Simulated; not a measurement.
# AlP: a single-point run

Wanted: field gradients for AlP.

Program: an electronic-structure code. Level of theory: DFT, PBE, plane-wave PAW, default files, scalar-relativistic. These are calculated values, not measurements.

## (1) The starting structure

It takes space group F-43m (No. 216, cubic). Conventional cell: a = 5.420 Å, b = 5.420 Å, c = 5.420 Å, α = 90.00°, β = 90.00°, γ = 90.00°. Al (site symmetry -43m) has 4 P at 2.35 Å as nearest neighbours. P (site symmetry -43m) has 4 Al at 2.35 Å as nearest neighbours.

As a file:

```
Al P
1.0
     0.00000    2.71000    2.71000
     2.71000    0.00000    2.71000
     2.71000    2.71000    0.00000
Al P
1 1
Direct
  0.00000 0.00000 0.00000
  0.25000 0.25000 0.25000
```

## (2) Running it

The input, input.yaml:

```yaml
crystal:
  lattice:
    - [0.0, 2.71, 2.71]
    - [2.71, 0.0, 2.71]
    - [2.71, 2.71, 0.0]
  atoms:
    - { symbol: Al, position: [0.0, 0.0, 0.0] }
    - { symbol: P, position: [0.25, 0.25, 0.25] }
kpoints:
  mp_grid: { grid: [14, 14, 14] }
scf:
  occupations: { method: fermi_dirac, width: 0.02 }
  max_iter: 80
hamiltonian:
  xc: pbe
  pseudopotentials: { kind: paw }
output:
  forces: true
  stress: true
  Populations: true
  efg: { quadrupole_moments_barn: { Al: 0.1466 }, contact_densities: true }
```

Command:

```bash
> dft run input.yaml --threads 1 --pin off --max-ram 3072MiB --backend cpu --events-out ev --progress --plain --runs-dir out
```

Log:

```text
Error: YAML parse error: error: line 20 column 3: unknown field `Populations`, expected one of write_density, write_potential, write_potential_components, volumetric_format, write_bands, fatbands, populations, hubbard, elf, band_densities, bader, dos, optics, efg, charged_corrections, wannier, polarization, topological_invariants, transmission, current_voltage, crpa, pair_interaction, rpa_energy, embedding, core_levels, xc_energy_on_converged_density, boltztrap, local_orbitals, orbitals, eigenstates, states_by_energy, atomic_orbital_hamiltonian, active_space, given_orbital_levels, support_matrices, forces, stress, cutoff_correction, eigenvalues, band_residual_tolerance, publish_guard_bands
  --> <input>:20:3
   |
18 |   forces: true
19 |   stress: true
20 |   Populations: true
   |   ^ unknown field `Populations`, expected one of write_density, write_potential, write_potential_components, volumetric_format, write_bands, fatbands, populations, hubbard, elf, band_densities, bader, dos, optics, efg, charged_corrections, wannier, polarization, topological_invariants, transmission, current_voltage, crpa, pair_interaction, rpa_energy, embedding, core_levels, xc_energy_on_converged_density, boltztrap, local_orbitals, orbitals, eigenstates, states_by_energy, atomic_orbital_hamiltonian, active_space, given_orbital_levels, support_matrices, forces, stress, cutoff_correction, eigenvalues, band_residual_tolerance, publish_guard_bands
21 |   efg: { quadrupole_moments_barn: { Al: 0.1466 }, contact_densities…
   |
```

Run time: 0.03 s. Hardware: 1 thread of Intel Xeon Platinum 8259CL at 2.50GHz (Skylake/Cascade Lake), shared host; peak memory 0.029 GiB.

## (3) Diagnosis

Nothing was computed: the input was turned down at the start. Its message: «line 20 column 3: unknown field `Populations`, expected one of write_density, write_potential, write_potential_components, volumetric_format, ...»

In the input, output.Populations is true. One keyword is written wrongly, so the input can't be read.

Remedy: write the keyword in its listed form.

## (4) Again, with the input mended

Besides the cure, the input differs in scf.max_iter, output requests.

input.yaml, as its differences from that of step 2:

```diff
@@ -12,3 +12,2 @@
   occupations: { method: fermi_dirac, width: 0.02 }
-  max_iter: 80
 hamiltonian:
@@ -19,3 +18,7 @@
   stress: true
-  Populations: true
+  populations: true
   efg: { quadrupole_moments_barn: { Al: 0.1466 }, contact_densities: true }
+  write_density: true
+  write_potential: true
+  elf: true
+  volumetric_format: npy
```

Command:

```bash
> dft run input.yaml --threads 1 --pin off --max-ram 3072MiB --backend cpu --events-out ev --progress --plain --runs-dir out
```

From the output:

```text
[...]
Basis set: ecut = 420 eV, 749 PW (Γ), exchange–correlation on 54×54×54 points (8 copies of the dense FFT grid, shifted against one another)
[...]
k-points: 104 of 2744 (time reversal used)
[...]
SCF iter   1: F=—  HF=-1294.418412 eV  |F-HF|=—  |Δ(HF+E_count)|=         —  Δρ=1.19e-3  dr2=8.96e-4  ethr=1.77e-3  ⟨swp⟩=6.4  Hψ=8048  notcnv=0
preconditioner: auto → none  [insulator: Δε(μ)=1.523 eV  Ē_g=10.077 eV  σ=0.020 eV  W_gap=1.00  n_scr=8 (ndim 8)  ℏωp=16.6 eV  f_vac=0.000  D(μ)=0.00/eV (n_scr^D=0)  ε∞_Penn≈3.7]
SCF iter   2: F=—  HF=-1294.418292 eV  |F-HF|=—  |Δ(HF+E_count)|=   1.20e-4  Δρ=3.64e-4  dr2=3.82e-5  ethr=1.12e-5  ⟨swp⟩=2.2  Hψ=2349  notcnv=0
[...]
SCF iter   5: F=-1294.418367 eV  HF=-1294.418367 eV  |F-HF|=2.40e-9  |Δ(HF+E_count)|=   5.95e-8  Δρ=2.35e-6  dr2=1.44e-9  ethr=2.21e-9  ⟨swp⟩=2.4  Hψ=1210  notcnv=0
SCF iter   6: F=-1294.418367 eV  HF=-1294.418367 eV  |F-HF|=1.89e-10  |Δ(HF+E_count)|=   3.03e-9  Δρ=8.81e-7  dr2=4.20e-10  ethr=1.80e-11  ⟨swp⟩=6.7  Hψ=5990  notcnv=0
[...]
SCF converged after 6 iterations
Free energy (F): -1294.418367 eV
[...]
E sigma→0 (E₀):  -1294.418367 eV
Fermi energy:    6.034409 eV
[...]
  P = ⅓ Tr σ = 4.3991 GPa (43.991 kbar)
[...]
```

Wall time 6.3 s (1 thread of Intel Xeon Platinum 8259CL at 2.50GHz (Skylake/Cascade Lake), shared host); peak memory 0.4 GiB.

Like atoms gathered into sites:

```tsv
site	atoms	first shell	V_zz (10²¹ V/m²)	η	C_Q (MHz)
Al	1	4 P at 2.35 Å	0.00	–	0 (²⁷Al)
P	2	4 Al at 2.35 Å	0.00	–	–
```

Conventions: |V_zz| ≥ |V_yy| ≥ |V_xx|, η = (V_xx − V_yy)/V_zz, C_Q = eQV_zz/h. Quadrupole moments are those of Pyykkö's year-2017 table. A dash under C_Q marks elements without a common quadrupolar isotope.

## (5) Outcome

| quantity | value |
| --- | --- |
| first try | refused |
| cause | a misspelt key |
| second try | converged, 6 SCF cycles |
| energy (zero set by the potentials) | -1294.4184 eV |
| pressure | 4.40 GPa |
| gap on the mesh | 1.54 eV |
| largest force | 0.000 eV/Å |
| largest V_zz in size | 0.00 × 10²¹ V/m² at Al |

**Reading.** With the input mended the run converges in 6 SCF cycles.

The gaps are Kohn-Sham values of a semilocal functional, not quasiparticle or optical gaps. Such gaps usually fall short of the measured ones.
